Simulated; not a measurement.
Theory: DFT PBEsol, scalar-relativistic, plane waves, PAW. All cells share a 420 eV cutoff and Γ-centred k meshes spaced at most 0.3 Å⁻¹ (0.19 for metals, 2π included).

Temperature and zero-point effects are left out. The comparison covers the computed candidates alone. The k mesh leaves about 4 meV/atom of noise in metals. No run is spin-polarised.

14 distinct structures were compared, and only named types are asked about.

**Question.** Which is lower for Rh, the simple cubic or the samarium (9R) structure, and by how much?

**Answer.** The samarium (9R) structure, by 862 meV/atom. It takes 13.5 Å³/atom against 15.6.

**Question.** Which is lower for Rh, the simple cubic or the dhcp structure, and by how much?

**Answer.** The dhcp structure, by 871 meV/atom. It takes 13.5 Å³/atom against 15.6.

**Question.** Which is lower for Rh, the samarium (9R) or the fcc structure, and by how much?

**Answer.** The fcc structure, by 30 meV/atom. It takes 13.5 Å³/atom against 13.5.

Timing: 26 of the runs behind this (PBEsol cell relaxation) took 3.5 s to 7.3 min of wall time each (median 41 s), on 1 to 4 threads of various AMD EPYC, Arm Neoverse and Intel Xeon processors (where recorded). Some hosts were shared with other jobs. The program was a development build.
